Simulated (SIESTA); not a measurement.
Runs of SIESTA 5.4.2 on BaFeO3. It takes space group Pm-3m (No. 221, cubic). The conventional cell has a = 4.020 Å, b = 4.020 Å, c = 4.020 Å, α = 90.00°, β = 90.00°, γ = 90.00°. Ba (site symmetry m-3m) is surrounded by 12 O at 2.84 Å. Fe (site symmetry m-3m) is surrounded by 6 O at 2.01 Å. O (site symmetry 4/mmm) has 2 Fe at 2.01 Å as nearest neighbours. 

```tsv
task	level	U	cell	k mesh	hubbard projector method	U from the first cycle	broadening (eV)	window from (eV)	window to (eV)	gap on the mesh (eV)	pressure (GPa)	moment (μB)
band structure	PBEsol	-	as given	7 × 7 × 7	-	-	-	-	-	none	-10.4	3.88
single point	PBEsol	-	as given	7 × 7 × 7	-	-	-	-	-	none	-10.4	3.88
single point	PBEsol	-	atoms moved at random, drawn with an rms of 0.05 Å	7 × 7 × 7	-	-	-	-	-	none	-9.6	3.87
density of states	PBEsol	-	as given	5 × 5 × 5	1	yes	0.1 eV	-10 eV	10 eV	none	-10.7	3.76
density of states	PBEsol+U	Fe d U = 2 eV	as given	5 × 5 × 5	1	yes	0.1 eV	-10 eV	10 eV	none	(a)	4.11
```

Alike in all rows: potentials or basis PseudoDojo 0.4 standard (PBEsol files), DZP (energy shift 0.003 Ry; two zetas on semicore shells; d shell added on Ba); spin collinear, ferromagnetic start; smearing fermi-dirac 0.05 eV; grid cutoff 800 Ry; energy shift 0.003 Ry.

Q: Fill in the values left out.

A: (a) -7.6.

Caveats: this set's barium file shifts pressures by up to 1 GPa against other sets; short orbitals over semicore shells can move pressures by several GPa; the basis of atomic orbitals isn't converged, which shifts pressures, moduli and gaps; a cell with one magnetic atom can't hold antiferromagnetic order, which such compounds often take; semilocal functionals often make such compounds metallic where correlation or magnetic order opens a gap, which also shifts bond lengths (some runs); spin-orbit coupling is left out, which moves the levels of the heavy elements (some runs).

A k mesh can miss the band edges, and the runs leave out spin-orbit coupling on Ba.

A gap of «none» marks a metal or a gap under the smearing width.

Cost: 5 timed runs behind this (inputs of 5 atoms) took 2.8 to 4.5 min of wall time each (median 4.2 min), on one thread of Arm Neoverse V1 or Arm Neoverse V2. For example: PBEsol band structure, 4 min; PBEsol single point (2 runs), 4.2 min each. Launch command of the longest: `siesta < BaFeO3.fdf > BaFeO3.out 2>&1`. Each time covers all that its run computed. The hosts were shared with other jobs, which can slow a run.
